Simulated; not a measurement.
# Collinear states of BaRuO3

These are results of DFT PBE, scalar-relativistic, plane waves, PAW, not measurements.

```yaml
crystal:
  lattice:
    - [4.06367, 0.00000, 0.00000]
    - [0.00000, 4.06367, 0.00000]
    - [0.00000, 0.00000, 4.06367]
  atoms:
    - { symbol: Ba, position: [0.00000, 0.00000, 0.00000] }
    - { symbol: Ru, position: [0.50000, 0.50000, 0.50000] }
    - { symbol: O, position: [0.50000, 0.50000, 0.00000] }
    - { symbol: O, position: [0.50000, 0.00000, 0.50000] }
    - { symbol: O, position: [0.00000, 0.50000, 0.50000] }
```

```
plane-wave cutoff                               : 420 eV
Γ-centred k-mesh                                : 10×10×10
occupation rule                                 : Gaussian smearing, 0.1 eV
list of starting moments (μB, in atom order)    : 0 1 0 0 0
check for lower electronic states after the SCF : off
```

All runs keep this geometry, which isn't relaxed for the lowest state (largest force there 0.000 eV/Å, pressure -2.6 GPa) and needn't be a stable compound; relaxing each order can shift differences of a few meV. A propagation vector, in units of the reciprocal vectors, doubles the cell, which takes an equally dense mesh. The large starts are 0 2.5 0 0 0 μB. The small starts are 0 0.5 0 0 0 μB. Site moments are spin moments in atom-centred spheres that scale with the neighbour distance. The states are those that the runs reached from these starts; a lower one can exist.

**Question.** Starts tried: no spin; ferromagnetic; large parallel starting moments; antiferromagnetic, doubled cell, propagation vector (0, 0, 1/2); antiferromagnetic, doubled cell, propagation vector (0, 1/2, 1/2); antiferromagnetic, doubled cell, propagation vector (1/2, 1/2, 1/2); small parallel starting moments. Which state comes out lowest, and what are the moments?

**Answer.** The lowest state is ferromagnetic, reached from the start “ferromagnetic” and the start “large parallel starting moments” and the start “small parallel starting moments”, with site moments (μB) Ru +1.08, O +0.17 (×3).

| start | ends | energy above lowest (meV/atom) | site moments (μB) | gap on mesh (eV) | P (GPa) |
| --- | --- | --- | --- | --- | --- |
| no spin | non-magnetic | 19.2 | none over 0.05 | metal | -4.4 |
| ferromagnetic | ferromagnetic | 0.00 | Ru +1.08, O +0.17 (×3) | metal | -2.6 |
| large parallel starting moments | ferromagnetic | 0.00 | Ru +1.08, O +0.17 (×3) | metal | -2.6 |
| antiferromagnetic, doubled cell, propagation vector (0, 0, 1/2) | antiferromagnetic | 7.99 | Ru +0.93, O +0.17 (×2), Ru -0.93, O -0.17 (×2) | metal | -3.1 |
| antiferromagnetic, doubled cell, propagation vector (0, 1/2, 1/2) | antiferromagnetic | 12.0 | Ru +0.79, O +0.17, Ru -0.79, O -0.17 | metal | -3.4 |
| antiferromagnetic, doubled cell, propagation vector (1/2, 1/2, 1/2) | antiferromagnetic | 17.0 | Ru +0.48, Ru -0.48 | metal | -4.0 |
| small parallel starting moments | ferromagnetic | 0.00 | Ru +1.08, O +0.17 (×3) | metal | -2.6 |

Symmetry holds off the tilts and polar distortions that many cubic perovskites undergo.

Cost: 7 runs of about 3.5 core-minutes in all, on Arm Neoverse V2 (shared hosts).